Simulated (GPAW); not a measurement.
# NiO (Fm-3m) in GPAW: settings compared, part 2 of 2

GPAW 26.7.0. The steps go on from the part before.

## (5) Band structure, OLYP, collinear spin, ferromagnetic start

The input, run.py:

```python
from ase.dft.bandgap import bandgap
from ase.io import read, write
from ase.units import GPa
from gpaw import GPAW, PW, setup_paths

setup_paths.insert(0, '.')

atoms = read('POSCAR')
atoms.set_initial_magnetic_moments([1.0, 0.0])

calc = GPAW(mode=PW(800),
            xc='GGA_X_OPTX+GGA_C_LYP',
            kpts={'size': (8, 8, 8), 'gamma': True},
            occupations={'name': 'fermi-dirac', 'width': 0.05},
            nbands=22,
            convergence={'density': 1e-05, 'energy': 1e-05},
            eigensolver='davidson',
            maxiter=150,
            txt='gpaw.txt')
atoms.calc = calc
energy = atoms.get_potential_energy()
forces = atoms.get_forces()
stress = atoms.get_stress()
calc.write('gs.gpw')
write('result.traj', atoms)
print(f'Energy: {energy:.6f} eV')
print('Forces (eV/A):')
print(forces.round(4))
print('Stress (GPa):', (stress / GPa).round(3))
print('Moments:', calc.get_magnetic_moments().round(3))
print('Fermi level:', round(calc.get_fermi_level(), 4), 'eV')
print(f'Gap: {bandgap(calc)[0]:.4f} eV, direct: {bandgap(calc, direct=True)[0]:.4f} eV')

path = atoms.cell.bandpath('GXWKGLUWLK,UX', npoints=60, eps=1e-4)
bs_calc = calc.fixed_density(kpts=path, symmetry='off', nbands=31,
                             convergence={'bands': 'CBM+6.0', 'eigenstates': 1e-6}, txt='bands.txt')
bs = bs_calc.band_structure()
bs.write('bs.json')
print(f'Gap on the path: {bandgap(bs_calc)[0]:.4f} eV')
```

The input, POSCAR:

```
NiO
1.0
    0.0000000000      2.0859016414      2.0859016414
    2.0859016414      0.0000000000      2.0859016414
    2.0859016414      2.0859016414      0.0000000000
Ni O
1 1
Direct
    0.0000000000      0.0000000000      0.0000000000
    0.5000000000      0.5000000000      0.5000000000
```

Potentials or basis: PAW data sets generated in the run's folder for this functional, pw.

Command:

```console
$ gpaw-setup -f GGA_X_OPTX+GGA_C_LYP Ni O
$ OMP_NUM_THREADS=1 python run.py
```

gpaw.txt:

```text
__  _  _
 | _ |_)|_||  |
 |__||  | ||/\| - 26.7.0

Input parameters:
  mode=PW(ecut=800.0),
  convergence={'density': 1e-05, 'energy': 1e-05},
  eigensolver=Davidson(niter=2),
  kpts=MonkhorstPack(size=(8, 8, 8), gamma=True),
  maxiter=150,
  nbands=22,
  occupations=Occupations(name='fermi-dirac', width=0.05),
  xc=XC(name='GGA_X_OPTX+GGA_C_LYP')

Diagonalizing LCAO Hamiltonian
Converting LCAO to pw mode

              O

       Ni

Atoms  # Å, Bohr magnetons
|   | symbol |        x |        y |        z |    initial magnetic moments |
|---|--------|----------|----------|----------|-----------------------------|
| 0 |     Ni | 0.000000 | 0.000000 | 0.000000 | ( 0.0000,  0.0000,  1.0000) |
| 1 |      O | 2.085902 | 2.085902 | 2.085902 | ( 0.0000,  0.0000,  0.0000) |

Unit cell  # Å
| periodic |        x |        y |        z |  lengths |    angles |
|----------|----------|----------|----------|----------|-----------|
|      yes | 0.000000 | 2.085902 | 2.085902 | 2.949910 | 60.000000 |
|      yes | 2.085902 | 0.000000 | 2.085902 | 2.949910 | 60.000000 |
|      yes | 2.085902 | 2.085902 | 0.000000 | 2.949910 | 60.000000 |

Number of symmetries: 48
Symmetry operations  # r_c * U_cc + t_c -> r_c
|    | kind |            matrix            |
|----|------|------------------------------|
|  0 |  σ   |  1, 0, 0,  1, 0,-1,  1,-1, 0 |
|  1 |  C2  |  1, 0, 0,  1,-1, 0,  1, 0,-1 |
|  2 |  E   |  1, 0, 0,  0, 1, 0,  0, 0, 1 |
|  3 |  σ   |  1, 0, 0,  0, 0, 1,  0, 1, 0 |
[... 197 lines left out ...]
|iter:  19| |  -12.222680c| -6.41 | -3.27 |  +1.8437|
|iter:  20| |  -12.222649c| -7.19 | -3.78 |  +1.8382|
|iter:  21| |  -12.222659c| -8.49c| -4.25 |  +1.8397|
|iter:  22| |  -12.222659c|-10.34c| -5.48c|  +1.8397|

Converged in 22 steps
Energy contributions relative to reference atoms: (reference = -43427.569831)

Energy contributions:
  Kinetic:          28.948958
  Coulomb:         -24.427882
  Zero:              0.321242
  External:          0.000000
  Xc:              -17.062192
  Entropy:          -0.005567
  Spinorbit:         0.000000
  ----------------------------
  Free energy:     -12.225442
  Extrapolated:    -12.222659

dipole moment: (-8.247905, -8.247905, -8.247905)  # |e|*Ang

Total magnetic moment: (0.000000, 0.000000, 1.839678)

Local magnetic moments
|        x |        y |        z |
|----------|----------|----------|
| 0.000000 | 0.000000 | 1.510133 |  # Ni   0
| 0.000000 | 0.000000 | 0.248439 |  # O    1

Fermi level: 8.208
Eigenvalues  # (at kpt = [0.000, 0.000, 0.000])
| band index |      eig [eV] | occ [0-1] |      eig [eV] | occ [0-1] |
|------------|---------------|-----------|---------------|-----------|
|          0 |       -56.871 |     1.000 |       -54.868 |     1.000 |
|        ... |               |           |               |           |
|          4 |         4.971 |     1.000 |         5.712 |     1.000 |
|          5 |         4.971 |     1.000 |         5.712 |     1.000 |
|          6 |         5.024 |     1.000 |         5.712 |     1.000 |
|          7 |         5.024 |     1.000 |         6.482 |     1.000 |
|          8 |         5.024 |     1.000 |         6.482 |     1.000 |
|          9 |         5.377 |     1.000 |         6.482 |     1.000 |
[... 8 lines left out ...]
|         18 |        30.587 |     0.000 |        30.972 |     0.000 |
|         19 |        30.587 |     0.000 |        30.972 |     0.000 |
|        ... |               |           |               |           |
|         21 |        33.946 |     0.000 |        34.538 |     0.000 |

No gap
No difference between direct/indirect transitions

Forces  # eV/Ang
|        x |       y |       z |
|----------|---------|---------|
| -0.00000 | 0.00000 | 0.00000 |  # Ni   0
| -0.00000 | 0.00000 | 0.00000 |  # O    1

Stress tensor  # eV/Ang^3
|         x |         y |         z |
|-----------|-----------|-----------|
| -0.082542 | -0.000000 |  0.000000 |
| -0.000000 | -0.082542 |  0.000000 |
|  0.000000 |  0.000000 | -0.082542 |

# Writing to gs.gpw (mode='')
```

What came out:

| Property | Result |
| --- | --- |
| Free energy | -12.2254 eV |
| Pressure | 13.2 GPa |
| Band gap along the path | none (metal or under the smearing width) |
| Net moment | 1.84 μB per cell |
| Site moments | Ni +1.51; O +0.25 μB |

Levels at the corners of the path, in eV from the Fermi level:
Spin up:
```csv
point,band 8,band 9,band 10,band 11,band 12,band 13
Γ,-3.18,-3.18,-2.83,-2.83,-2.83,1.58
X,-3.68,-2.90,-2.35,-1.83,-1.83,6.34
W,-2.49,-2.08,-2.08,-1.83,-1.32,8.64
K,-2.76,-1.97,-1.96,-1.72,-1.27,7.97
Γ,-3.18,-3.18,-2.83,-2.83,-2.83,1.58
L,-2.14,-2.14,-1.59,0.18,0.18,5.66
U,-2.76,-1.97,-1.96,-1.72,-1.27,7.97
W,-2.49,-2.08,-2.08,-1.83,-1.32,8.64
L,-2.14,-2.14,-1.59,0.18,0.18,5.66
K,-2.76,-1.97,-1.96,-1.72,-1.27,7.97
U,-2.76,-1.97,-1.96,-1.72,-1.27,7.97
X,-3.68,-2.90,-2.35,-1.83,-1.83,6.34
```
Spin down:
```csv
point,band 6,band 7,band 8,band 9,band 10,band 11,band 12,band 13
Γ,-2.50,-2.50,-1.73,-1.73,-1.73,-0.56,-0.56,1.91
X,-3.87,-3.87,-2.74,-0.58,-0.58,-0.12,0.42,6.72
W,-5.79,-5.17,-0.95,-0.95,-0.58,0.29,1.07,9.19
K,-5.83,-4.41,-1.54,-0.73,-0.50,0.56,1.08,8.37
Γ,-2.50,-2.50,-1.73,-1.73,-1.73,-0.56,-0.56,1.91
L,-4.80,-4.80,-0.80,-0.80,-0.41,2.34,2.34,5.75
U,-5.83,-4.41,-1.54,-0.73,-0.50,0.56,1.08,8.37
W,-5.79,-5.17,-0.95,-0.95,-0.58,0.29,1.07,9.19
L,-4.80,-4.80,-0.80,-0.80,-0.41,2.34,2.34,5.75
K,-5.83,-4.41,-1.54,-0.73,-0.50,0.56,1.08,8.37
U,-5.83,-4.41,-1.54,-0.73,-0.50,0.56,1.08,8.37
X,-3.87,-3.87,-2.74,-0.58,-0.58,-0.12,0.42,6.72
```

Caveat: the stock nickel data set gives pressures a few GPa off other programs; a cell with one magnetic atom can't hold antiferromagnetic order, which such compounds often take; semilocal functionals often make such compounds metallic where correlation or magnetic order opens a gap, which also shifts bond lengths.

## (6) Overview

```tsv
task	level	potentials or basis	cutoff (eV)	band path	band points	data set	eigensolver	grid spacing	pressure (GPa)	moment (μB)
band structure	PBE	GPAW PAW data sets (gpaw-data 1.2.1), fd	-	GXWKGLUWLK,UX	100	-	-	0.2 Å	-	1.81
equation of state	SCAN	GPAW PAW data sets (gpaw-data 1.2.1), pw	800	-	-	-	-	-	-	-
band structure	LDA	the program's PAW data sets (release 1.2.1) made for this functional, other valence, pw	800	GXWKGLUWLK,UX	80	Ni 10	-	-	-18.6	0.71
band structure	OLYP	PAW data sets generated in the run's folder for this functional, pw	800	GXWKGLUWLK,UX	60	-	davidson	-	13.2	1.84
```

Alike in all rows: spin collinear, ferromagnetic start; cell as given; k mesh 8 × 8 × 8; smearing fermi-dirac 0.05 eV.

Caveats: a cell with one magnetic atom can't hold antiferromagnetic order, which such compounds often take (some runs); semilocal functionals often make such compounds metallic where correlation or magnetic order opens a gap, which also shifts bond lengths (some runs); the real-space grid adds noise to forces (some runs); the PAW data sets were made with another functional, which shifts forces and pressure a little (some runs); so large a pressure means that the cell lies far from this level's equilibrium, or that cutoff or potentials fall short (some runs); the stock nickel data set gives pressures a few GPa off other programs (some runs).

Total energies depend on the potentials used, so only differences within one code and one set of settings carry meaning.

## (7) Against experiment

Step 2. Against the measured gap of NiO, 4.3 eV (quoted in “Local correlations, non-local screening, multiplets, and band formation in NiO”, 2012, arxiv:1210.6675), the calculated 0.00 eV is off by -4.30 eV. So large a miss can be the level of theory's own, or it may mean another phase, state or a wrong row. The value is that of PBE, without temperature or zero-point motion. Semilocal functionals fall short of measured gaps as a rule. The run's magnetic order (collinear spin, ferromagnetic start) needn't be the measured crystal's.

Step 4. Measured gap of NiO: 4.3 eV (quoted in “Local correlations, non-local screening, multiplets, and band formation in NiO”, 2012, arxiv:1210.6675). This calculation gives 0.00 eV (-4.30 eV). So large a miss can be the level of theory's own, or it may mean another phase, state or a wrong row. The value is that of LDA, without temperature or zero-point motion. Semilocal functionals fall short of measured gaps as a rule. The run's magnetic order (collinear spin, ferromagnetic start) needn't be the measured crystal's.

Step 5. Measured gap of NiO: 4.3 eV (quoted in “Local correlations, non-local screening, multiplets, and band formation in NiO”, 2012, arxiv:1210.6675). This calculation gives 0.00 eV (-4.30 eV). So large a miss can be the level of theory's own, or it may mean another phase, state or a wrong row. The value is that of OLYP, without temperature or zero-point motion. The run's magnetic order (collinear spin, ferromagnetic start) needn't be the measured crystal's.
